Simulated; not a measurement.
**Electric field gradients in LiInSi2O6**

The cell is a structure deposited in the COD, ions relaxed with PBE at fixed cell.

Space group C2/c (No. 15); a = 9.8070, b = 9.0550, c = 5.3830 Å, β = 110.49°.

| site | Wyckoff | site symmetry | x | y | z |
| --- | --- | --- | --- | --- | --- |
| Li | 4e | 2 | 0.5000 | 0.7426 | 0.7500 |
| In | 4e | 2 | 0.5000 | 0.3906 | 0.7500 |
| Si | 8f | 1 | 0.3031 | 0.0848 | 0.7799 |
| O9 | 8f | 1 | 0.1233 | 0.0836 | 0.6651 |
| O13 | 8f | 1 | 0.3732 | 0.2441 | 0.8776 |
| O17 | 8f | 1 | 0.3561 | 0.0260 | 0.5386 |

One atom of each set is listed; the run and its k-mesh use a cell of 20 atoms with edges of 6.67, 6.67, 5.38 Å.

Method: Kohn–Sham DFT, PBE, plane waves and PAW, scalar-relativistic, 420 eV cutoff, Γ-centred 4×4×4 k-points, Fermi–Dirac smearing 0.02 eV.

V_zz is the principal component of the electric field gradient with the largest magnitude, η = (V_xx − V_yy)/V_zz and C_Q = eQV_zz/h.

⁷Li: I = 3/2, Q = -40.10 mb; ¹¹³In: I = 9/2, Q = 761.0 mb; ¹⁷O: I = 5/2, Q = -25.58 mb. Quadrupole moments are those of Pyykkö's year-2017 table.

| site | atoms | first shell | V_zz (10²¹ V/m²) | η | C_Q (MHz) |
| --- | --- | --- | --- | --- | --- |
| Li | 2 | 4 O at 1.96–2.03 Å; also 4 O at 2.96–3.21 Å | -0.27 | 0.21 | 0.264 |
| In | 2 | 6 O at 2.09–2.26 Å | -3.60 | 0.41 | -66.3 |
| Si | 4 | 4 O at 1.61–1.65 Å | -2.61 | 0.48 | – |
| O9 | 4 | 1 Si at 1.65 Å, 1 Li at 2.03 Å, 2 In at 2.15–2.26 Å | -5.65 | 0.79 | 3.50 |
| O13 | 4 | 1 Si at 1.61 Å, 1 Li at 1.96 Å, 1 In at 2.09 Å | 7.13 | 0.36 | -4.41 |
| O17 | 4 | 2 Si at 1.65 Å, angle 140°; also 2 Li at 2.96–3.21 Å | 9.21 | 0.19 | -5.69 |

At O17 V_zz runs parallel to the line that joins its two neighbours (within 4°).

Si has no stable isotope with a ground-state quadrupole moment in the table, so no C_Q is given.

At this cell the principal stresses reach 5 GPa in size with PBE, which can matter for small gradients. Without spin–orbit coupling (the program notes it for In) the gradients can shift by some per cent, and by up to a factor of two, as the program warns. With these PAW files V_zz is typically within 2 to 3 % of all-electron values, but misses above 10 % occur on Li.

Cost: the run behind this (20 atoms in its input) took 88 s of wall time on 4 threads of Intel Xeon Platinum 8259CL (Skylake/Cascade Lake). The command was `dft run input.yaml --threads 4 --pin off --max-ram 8192MiB --backend cpu --events-out ev --progress --plain --runs-dir out`. The host was shared with other jobs. The program was a development build.
